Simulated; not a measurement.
# LiAlO2: a listed cell, distorted in several ways

Aim: see how energy, forces, stress and gap of LiAlO2 answer to swapped elements, distortions that keep the symmetry, other functionals. Nothing is relaxed unless a step says so.

Computed with an electronic-structure code (DFT PBE, scalar-relativistic, plane waves, PAW, unless a step's input says otherwise).

**1. The structure to begin with**

Symmetry: R-3m, No. 166, trigonal system. The conventional cell has a = 2.793 Å, b = 2.793 Å, c = 14.117 Å, α = 90.00°, β = 90.00°, γ = 120.00°. Li (site symmetry -3m) is surrounded by 6 O at 2.09 Å. Around Al (site symmetry -3m) lie 6 O at 1.91 Å. Around O (site symmetry 3m) lie 3 Al at 1.91 Å and 3 Li at 2.09 Å.

As a file:

```
Li Al O
1.0
     1.39662    0.80634    4.70567
    -1.39662    0.80634    4.70567
     0.00000   -1.61267    4.70567
Li Al O
1 1 2
Direct
  0.00000 0.00000 0.00000
  0.50000 0.50000 0.50000
  0.23861 0.23861 0.23861
  0.76139 0.76139 0.76139
```

The structure comes from the Materials Project (structure only).

**2. Functional and cell changed: r2SCAN**

What differs from the listed cell: strain xx, yy, zz, yz, xz, xy = +4.3, +4.3, +4.3, +0.0, +0.0, +0.0 %.

input.yaml reads:

```yaml
crystal:
  lattice:
    - [1.4564608836, 0.8408880832, 4.9073078623]
    - [-1.4564608836, 0.8408880832, 4.9073078623]
    - [0.0, -1.6817761664, 4.9073078623]
  atoms:
    - { symbol: Li, position: [0.0, 0.0, 0.0] }
    - { symbol: Al, position: [0.5, 0.5, 0.5] }
    - { symbol: O, position: [0.23860672, 0.23860672, 0.23860672] }
    - { symbol: O, position: [0.76139328, 0.76139328, 0.76139328] }
basis:
  ecutwfc: 500
kpoints:
  mp_grid: { grid: [9, 9, 9] }
hamiltonian:
  xc: r2scan
scf:
  occupations: { method: gaussian, width: 0.02 }
output:
  forces: true
  stress: true
  eigenvalues: true
```

Command:

```bash
> dft run input.yaml --threads 1 --pin off --max-ram 1331MiB --backend cpu --events-out ev --progress --plain --runs-dir out
```

The log of the run, cut to the lines that bear on the results:

```text
Warning: RAYON_NUM_THREADS=1 ignored (pool sized by the plan → 1); use --threads N
[...]
Pseudopotentials: kind: paw
Pseudopotential: Li, paw, valence charge 3, recommended cutoff 500 eV (meta_gga), Li.paw
Pseudopotential: Al, paw, valence charge 3, recommended cutoff 500 eV (meta_gga), Al.paw
Pseudopotential: O, paw, valence charge 6, recommended cutoff 500 eV (meta_gga), O.paw
Functional definition: r2SCAN
[...]
Crystal: 4 atoms, lattice volume = 36.060 Å³
Basis set: ecut = 500 eV, 905 PW (Γ), FFT grids on a1−a3, a2−a3, a3, exchange–correlation on 96×96×160 points (64 copies of the dense FFT grid, shifted against one another)
Bands: 13, of which v1, the nominal top of the filled ones, is band 9 counted from 1 (8 counted from 0)
Symmetry: 12 space group operations
Space group: R-3m (ITA 166), of the structure as read, at distance tolerance 3.3e-5 Å
k-points: 85 of 729
[...]
SCF iter   1: F=—  HF=-1888.948616 eV  |F-HF|=—  |Δ(HF+E_count)|=         —  Δρ=7.76e-3  dr2=2.46e-2  dr2_τ=1.45e-1  ethr=1.77e-3  ⟨swp⟩=6.2  Hψ=6723  notcnv=0
[...]
SCF iter   6: F=-1889.112716 eV  HF=-1889.112716 eV  |F-HF|=1.57e-8  |Δ(HF+E_count)|=   1.60e-7  Δρ=1.19e-5  dr2=4.77e-8  dr2_τ=3.36e-9  ethr=5.56e-10  ⟨swp⟩=5.2  Hψ=5165  notcnv=0
[...]
SCF converged after 6 iterations
Free energy (F): -1889.112716 eV
[...]
E sigma→0 (E₀):  -1889.112716 eV
Fermi energy:    7.894704 eV
[...]
--- Forces (eV/Å), atoms counted from 1 ---
  atom   1  Li     0.00000000     0.00000000    -0.00000000
  atom   2  Al     0.00000000     0.00000000     0.00000000
  atom   3  O      0.00000000    -0.00000000    -1.01061410
  atom   4  O      0.00000000     0.00000000     1.01061410
[...]
--- Stress (GPa, compression-positive) ---
      -20.279453       0.000000       0.000000
        0.000000     -20.279453       0.000000
        0.000000       0.000000     -16.397614
  P = ⅓ Tr σ = -18.9855 GPa (-189.855 kbar)
--- Band table (eV; the first three rows and the last of 85) ---
  k-point 0: bands = ["-39.2202", "-13.9910", "-12.3213", "0.3692", "4.0262", "4.0262", "4.7307", "4.7307", "4.7622", "10.9153", "13.3395", "18.7810", "20.3365"]
[...]
```

Wall time 10 s (1 thread of an Arm CPU, shared host); peak memory 0.42 GiB.

**3. A further run, with the input changed**

Changes to input.yaml since step 2:

```diff
@@ -16,7 +16,9 @@
   xc: r2scan
+  hubbard: { sites: [{ species: Li, l: p, u_eff: 20.0 }] }
 scf:
   occupations: { method: gaussian, width: 0.02 }
+  max_iter: 100
 output:
   forces: true
+  eigenvalues: true
   stress: true
-  eigenvalues: true
```

Command:

```bash
> dft run input.yaml --threads 1 --pin off --max-ram 1331MiB --backend cpu --events-out ev --progress --plain --runs-dir out
```

The log of the run, cut to the lines that bear on the results:

```text
Warning: RAYON_NUM_THREADS=1 ignored (pool sized by the plan → 1); use --threads N
[...]
Li: projections on atomic orbitals take those of the free atom 1s2 2s1, of charge +0.00 (hamiltonian.pseudopotentials.projection_atoms); the dataset's partial waves leave at most 8.9e-11 of an orbital's norm unspanned inside its sphere
Li: the file doesn't list 2p, so it is added from the neutral free atom; the dataset's partial waves leave at most 2.1e-5 of an orbital's norm unspanned inside its sphere
Al: projections on atomic orbitals take those of the free atom [Ne] 3s2 3p1, of charge +0.00 (hamiltonian.pseudopotentials.projection_atoms); the dataset's partial waves leave at most 3.3e-8 of an orbital's norm unspanned inside its sphere
[...]
SCF iter   8: F=-1884.578897 eV  HF=-1884.578897 eV  |F-HF|=1.95e-9  |Δ(HF+E_count)|=   8.71e-9  Δρ=2.98e-6  dr2=3.49e-9  dr2_τ=1.70e-10  ethr=5.56e-10  ⟨swp⟩=4.0  Hψ=3656  notcnv=0
[...]
SCF converged after 8 iterations
Free energy (F): -1884.578897 eV
[...]
E sigma→0 (E₀):  -1884.578897 eV
Fermi energy:    8.475588 eV
[...]
--- Forces (eV/Å), atoms counted from 1 ---
  atom   1  Li    -0.00000000     0.00000000    -0.00000000
  atom   2  Al    -0.00000000     0.00000000    -0.00000000
  atom   3  O      0.00000000    -0.00000000    -1.81160734
  atom   4  O      0.00000000     0.00000000     1.81160734
[...]
--- Stress (GPa, compression-positive) ---
      -17.413448       0.000000       0.000000
        0.000000     -17.413448       0.000000
        0.000000       0.000000      -5.557522
  P = ⅓ Tr σ = -13.4615 GPa (-134.615 kbar)
--- Band table (eV; the first three rows and the last of 85) ---
  k-point 0: bands = ["-40.2331", "-13.2983", "-11.0451", "0.8642", "4.7568", "4.7568", "5.4908", "5.4908", "5.7051", "11.2380", "14.6971", "19.0412", "21.8121"]
[...]
Occupation matrices written to <dir>
```

Wall time 16 s (1 thread of an Arm CPU, shared host); peak memory 0.45 GiB.

**4. A look at that input**

The run converged and reported no error. That alone doesn't make the input a sound one.

In the input, hamiltonian.hubbard.sites is [{species: Li, l: p, u_eff: 20.0}]. A U of this value distorts the shell's occupations and the levels near the Fermi energy.

To undo it: delete hamiltonian.hubbard.sites.

| run | ending | energy change | pressure (GPa) | gap (eV) | force (eV/Å) | cycles | time |
| --- | --- | --- | --- | --- | --- | --- | --- |
| step 2 | converged | 0 | -19.0 | 6.04 | 1.01 | 6 | 10 s |
| altered | converged | +1.13 eV/atom (U changed: no physical gain or loss) | -13.5 | 5.53 | 1.81 | 8 | 16 s |

Changing the Hubbard U moves the energy by +1.13 eV/atom, and the pressure goes from -19.0 to -13.5 GPa, the gap on the mesh goes from 6.04 to 5.53 eV and the largest force goes from 1.01 to 1.81 eV/Å. The U term adds an energy of its own, so the shift says nothing about which run is better. Cost: 8 SCF cycles against 6, 16 s against 10 s.

**5. One element swapped, cell strained: Al → Ga, first probe**

What differs from the listed cell: Ga takes all sites of Al, and lengths are scaled by 1.002 as a first guess of the size; strain xx, yy, zz, yz, xz, xy = +2.3, +2.3, +2.3, +0.0, +0.0, +0.0 %.

input.yaml reads:

```yaml
crystal:
  lattice:
    - [1.430498454, 0.8258986675, 4.8198316819]
    - [-1.430498454, 0.8258986675, 4.8198316819]
    - [0.0, -1.651797335, 4.8198316819]
  atoms:
    - { symbol: Li, position: [0.0, 0.0, 0.0] }
    - { symbol: Ga, position: [0.5, 0.5, 0.5] }
    - { symbol: O, position: [0.23860672, 0.23860672, 0.23860672] }
    - { symbol: O, position: [0.76139328, 0.76139328, 0.76139328] }
basis:
  ecutwfc: 420
kpoints:
  mp_grid: { grid: [9, 9, 9] }
hamiltonian:
  xc: pbe
scf:
  occupations: { method: gaussian, width: 0.1 }
output:
  forces: true
  stress: true
  eigenvalues: true
```

Command:

```bash
> dft run input.yaml --threads 1 --pin off --max-ram 1331MiB --backend cpu --events-out ev --progress --plain --runs-dir out
```

The log of the run, cut to the lines that bear on the results:

```text
Warning: RAYON_NUM_THREADS=1 ignored (pool sized by the plan → 1); use --threads N
[...]
[... 1 set-up line as earlier in the session ...]
Pseudopotential: Li, paw, valence charge 3, recommended cutoff 420 eV (normal), Li.paw
Pseudopotential: Ga, paw, valence charge 13, recommended cutoff 420 eV (normal), Ga.paw
Pseudopotential: O, paw, valence charge 6, recommended cutoff 420 eV (normal), O.paw
Functional definition: PBE
[...]
Crystal: 4 atoms, lattice volume = 34.166 Å³
Basis set: ecut = 420 eV, 671 PW (Γ), FFT grids on a1−a3, a2−a3, a3, exchange–correlation on 40×40×72 points (8 copies of the dense FFT grid, shifted against one another)
Bands: 18, of which v1, the nominal top of the filled ones, is band 14 counted from 1 (13 counted from 0)
[... 1 set-up line as earlier in the session ...]
Space group: R-3m (ITA 166), of the structure as read, at distance tolerance 3.2e-5 Å
k-points: 85 of 729
[...]
SCF iter   6: F=-5125.225957 eV  HF=-5125.225957 eV  |F-HF|=2.05e-9  |Δ(HF+E_count)|=   8.61e-9  Δρ=2.96e-6  dr2=1.09e-9  ethr=2.19e-11  ⟨swp⟩=1.7  Hψ=4699  notcnv=0
[...]
SCF converged after 6 iterations
Free energy (F): -5125.225957 eV
[...]
E sigma→0 (E₀):  -5125.225957 eV
Fermi energy:    10.279203 eV
[...]
--- Forces (eV/Å), atoms counted from 1 ---
  atom   1  Li    -0.00000000     0.00000000     0.00000000
  atom   2  Ga     0.00000000     0.00000000    -0.00000000
  atom   3  O      0.00000000     0.00000000     1.55025503
  atom   4  O      0.00000000    -0.00000000    -1.55025503
[...]
--- Stress (GPa, compression-positive) ---
       20.185183       0.000000       0.000000
        0.000000      20.185183      -0.000000
        0.000000      -0.000000      14.672610
  P = ⅓ Tr σ = 18.3477 GPa (183.477 kbar)
--- Band table (eV; the first three rows and the last of 85) ---
  k-point 0: bands = ["-35.0206", "-10.8776", "-8.7231", "-4.4496", "-4.4496", "-4.3590", "-4.0713", "-4.0713", "3.1478", "7.4879", "7.4879", "7.5486", "7.7980", "7.7980", "12.6074", "15.3424", "20.6549", "22.1144"]
[...]
```

Run time: 5.2 s. Hardware: 1 thread of an Arm CPU, shared host; peak memory 0.33 GiB.

**6. One element swapped, cell strained: Al → Ga**

Changes to input.yaml since step 5:

```diff
@@ -17,3 +17,3 @@
 scf:
-  occupations: { method: gaussian, width: 0.1 }
+  occupations: { method: gaussian, width: 0.02 }
 output:
@@ -22 +22,2 @@
   eigenvalues: true
+  populations: true
```

Command:

```bash
> dft run input.yaml --threads 1 --pin off --max-ram 1331MiB --backend cpu --events-out ev --progress --plain --runs-dir out
```

The log of the run, cut to the lines that bear on the results:

```text
Warning: RAYON_NUM_THREADS=1 ignored (pool sized by the plan → 1); use --threads N
[...]
[... 5 set-up lines as earlier in the session ...]
[...]
Crystal: 4 atoms, lattice volume = 34.166 Å³
Basis set: ecut = 420 eV, 671 PW (Γ), FFT grids on a1−a3, a2−a3, a3, exchange–correlation on 40×40×72 points (8 copies of the dense FFT grid, shifted against one another)
Bands: 18, of which v1, the nominal top of the filled ones, is band 14 counted from 1 (13 counted from 0)
[... 2 set-up lines as earlier in the session ...]
k-points: 85 of 729
[...]
Free energy (F): -5125.225957 eV
[...]
E sigma→0 (E₀):  -5125.225957 eV
Fermi energy:    10.277353 eV
[...]
--- Forces (eV/Å), atoms counted from 1 ---
  atom   1  Li     0.00000000     0.00000000     0.00000000
  atom   2  Ga     0.00000000     0.00000000     0.00000000
  atom   3  O      0.00000000     0.00000000     1.55026240
  atom   4  O      0.00000000    -0.00000000    -1.55026240
[...]
--- Stress (GPa, compression-positive) ---
       20.185270       0.000000       0.000000
        0.000000      20.185270      -0.000000
        0.000000      -0.000000      14.672680
  P = ⅓ Tr σ = 18.3477 GPa (183.477 kbar)
--- Band table (eV; the first three rows and the last of 85) ---
  k-point 0: bands = ["-35.0206", "-10.8776", "-8.7231", "-4.4496", "-4.4496", "-4.3590", "-4.0713", "-4.0713", "3.1478", "7.4879", "7.4879", "7.5486", "7.7980", "7.7980", "12.6074", "15.3424", "20.6549", "22.1144"]
[...]
--- Löwdin populations: 4 sites ---
  site symbol       q [e]
     0     Li      2.2033
     1     Ga     12.0801
     2      O      6.7965
     3      O      6.7965
  spilling = 0.004417 (of n_electrons = 28.000000)
```

It took 6.4 s on 1 thread of an Arm CPU, shared host; peak memory 0.32 GiB.

Per atom:

| atom | Löwdin electrons |
| --- | --- |
| Li1 | 2.20 |
| Ga2 | 12.08 |
| O3 | 6.80 |
| O4 | 6.80 |

**7. Variant: mp_grid.shift [0.5, 0.5, 0.5]**

Changes to input.yaml since step 6:

```diff
@@ -13,3 +13,3 @@
 kpoints:
-  mp_grid: { grid: [9, 9, 9] }
+  mp_grid: { grid: [9, 9, 9], shift: [0.5, 0.5, 0.5] }
 hamiltonian:
@@ -20,4 +20,3 @@
   forces: true
+  eigenvalues: true
   stress: true
-  eigenvalues: true
-  populations: true
```

Command:

```bash
> dft run input.yaml --threads 1 --pin off --max-ram 1331MiB --backend cpu --events-out ev --progress --plain --runs-dir out
```

The log of the run, cut to the lines that bear on the results:

```text
Warning: RAYON_NUM_THREADS=1 ignored (pool sized by the plan → 1); use --threads N
[...]
[... 5 set-up lines as earlier in the session ...]
[...]
Crystal: 4 atoms, lattice volume = 34.166 Å³
Basis set: ecut = 420 eV, 671 PW (Γ), FFT grids on a1−a3, a2−a3, a3, exchange–correlation on 40×40×72 points (8 copies of the dense FFT grid, shifted against one another)
Bands: 18, of which v1, the nominal top of the filled ones, is band 14 counted from 1 (13 counted from 0)
[... 2 set-up lines as earlier in the session ...]
k-points: 85 of 729
[...]
SCF iter   6: F=-5125.225961 eV  HF=-5125.225961 eV  |F-HF|=3.08e-9  |Δ(HF+E_count)|=   2.31e-8  Δρ=3.34e-6  dr2=1.76e-9  ethr=6.75e-11  ⟨swp⟩=2.0  Hψ=4855  notcnv=0
[...]
SCF converged after 6 iterations
Free energy (F): -5125.225961 eV
[...]
E sigma→0 (E₀):  -5125.225961 eV
Fermi energy:    10.293956 eV
[...]
--- Forces (eV/Å), atoms counted from 1 ---
  atom   1  Li     0.00000000     0.00000000    -0.00000000
  atom   2  Ga     0.00000000     0.00000000     0.00000000
  atom   3  O      0.00000000     0.00000000     1.55023049
  atom   4  O     -0.00000000    -0.00000000    -1.55023049
[...]
--- Stress (GPa, compression-positive) ---
       20.185020       0.000000       0.000000
        0.000000      20.185020      -0.000000
        0.000000      -0.000000      14.673735
  P = ⅓ Tr σ = 18.3479 GPa (183.479 kbar)
--- Band table (eV; the first three rows and the last of 85) ---
  k-point 0: bands = ["-35.0205", "-10.8752", "-8.7280", "-4.4496", "-4.4496", "-4.3580", "-4.0713", "-4.0713", "3.1679", "7.4858", "7.4858", "7.5088", "7.7997", "7.7997", "12.6412", "15.3528", "20.6357", "22.1322"]
[...]
```

Run time: 5.2 s. Hardware: 1 thread of an Arm CPU, shared host; peak memory 0.33 GiB.

| run | ending | energy change | pressure (GPa) | gap (eV) | force (eV/Å) | cycles | time |
| --- | --- | --- | --- | --- | --- | --- | --- |
| step 6 | converged | 0 | 18.3 | 4.66 | 1.55 | 6 | 6.4 s |
| variant | converged | 0.0 meV/atom | 18.3 | 4.69 | 1.55 | 6 | 5.2 s |

Changing the k-point mesh moves the energy by 0.0 meV/atom, and the gap on the mesh goes from 4.66 to 4.69 eV. Sampling errors of the energy have no fixed sign. A gap read on a mesh depends on which points the mesh holds, and a coarse mesh shifts the density too.

**8. A change within the space group**

The change: strain xx, yy, zz, yz, xz, xy = -3.5, -3.5, +5.5, +0.0, +0.0, +0.0 %; atoms moved by 0.10 Å root mean square, at most 0.14 Å.

input.yaml reads:

```yaml
crystal:
  lattice:
    - [1.3472315547, 0.7778245008, 4.9627877105]
    - [-1.3472315547, 0.7778245008, 4.9627877105]
    - [0.0, -1.5556490015, 4.9627877105]
  atoms:
    - { symbol: Li, position: [0.0, 0.0, 0.0] }
    - { symbol: Al, position: [0.5, 0.5, 0.5] }
    - { symbol: O, position: [0.2285889217, 0.2285889217, 0.2285889217] }
    - { symbol: O, position: [0.7714110783, 0.7714110783, 0.7714110783] }
basis:
  ecutwfc: 420
kpoints:
  mp_grid: { grid: [9, 9, 9] }
hamiltonian:
  xc: pbe
scf:
  occupations: { method: gaussian, width: 0.02 }
output:
  forces: true
  stress: true
  eigenvalues: true
  populations: true
```

Command:

```bash
> dft run input.yaml --threads 1 --pin off --max-ram 1331MiB --backend cpu --events-out ev --progress --plain --runs-dir out
```

The log of the run, cut to the lines that bear on the results:

```text
Warning: RAYON_NUM_THREADS=1 ignored (pool sized by the plan → 1); use --threads N
[...]
[... 2 set-up lines as earlier in the session ...]
Pseudopotential: Al, paw, valence charge 3, recommended cutoff 420 eV (normal), Al.paw
[... 2 set-up lines as earlier in the session ...]
[...]
Crystal: 4 atoms, lattice volume = 31.203 Å³
Basis set: ecut = 420 eV, 611 PW (Γ), FFT grids on a1−a3, a2−a3, a3, exchange–correlation on 40×40×72 points (8 copies of the dense FFT grid, shifted against one another)
Bands: 13, of which v1, the nominal top of the filled ones, is band 9 counted from 1 (8 counted from 0)
[... 1 set-up line as earlier in the session ...]
Space group: R-3m (ITA 166), of the structure as read, at distance tolerance 3.1e-5 Å
k-points: 85 of 729
[...]
SCF converged after 6 iterations
Free energy (F): -1882.117688 eV
[...]
E sigma→0 (E₀):  -1882.117688 eV
Fermi energy:    10.311302 eV
[...]
--- Forces (eV/Å), atoms counted from 1 ---
  atom   1  Li    -0.00000000    -0.00000000     0.00000000
  atom   2  Al     0.00000000     0.00000000    -0.00000000
  atom   3  O      0.00000000     0.00000000     4.03057073
  atom   4  O      0.00000000    -0.00000000    -4.03057073
[...]
--- Stress (GPa, compression-positive) ---
       40.258824       0.000000      -0.000000
        0.000000      40.258824      -0.000000
        0.000000      -0.000000      19.186234
  P = ⅓ Tr σ = 33.2346 GPa (332.346 kbar)
--- Band table (eV; the first three rows and the last of 85) ---
  k-point 0: bands = ["-36.6735", "-12.5906", "-9.8770", "1.8458", "5.7717", "5.7717", "6.2776", "6.9364", "6.9364", "13.6862", "16.5787", "19.7478", "24.0941"]
[...]
--- Löwdin populations: 4 sites ---
  site symbol       q [e]
     0     Li      2.2056
     1     Al      1.7719
     2      O      6.9274
     3      O      6.9274
  spilling = 0.009317 (of n_electrons = 18.000000)
```

It took 4.9 s on 1 thread of an Arm CPU, shared host; peak memory 0.31 GiB.

By site:

| atom | Löwdin electrons |
| --- | --- |
| Li1 | 2.21 |
| Al2 | 1.77 |
| O3 | 6.93 |
| O4 | 6.93 |

The Löwdin counts miss 0.17 of the 18 electrons, which the atomic orbitals do not span, so they are no charges.

**9. Results**

```
step                                         case  energy (meV/atom)  pressure (GPa)  largest force (eV/Å)  gap on the mesh (eV)
                         listed cell, run earlier                  0             7.2                  0.31                  6.61
   2          functional and cell changed: r2SCAN                n/a           -19.0                  1.01                  6.04
   6  one element swapped, cell strained: Al → Ga                n/a            18.3                  1.55                  4.66
   8              a change within the space group             +197.3            33.2                  4.03                  6.75
```

Energies are counted from the listed cell, with the smearing taken to zero. Other atoms or functionals have another zero of energy (n/a). 

**Reading.** The listed cell carries 7.2 GPa and forces up to 0.31 eV/Å at this level, so it is not this functional's equilibrium. No comparable point lies below the listed cell.
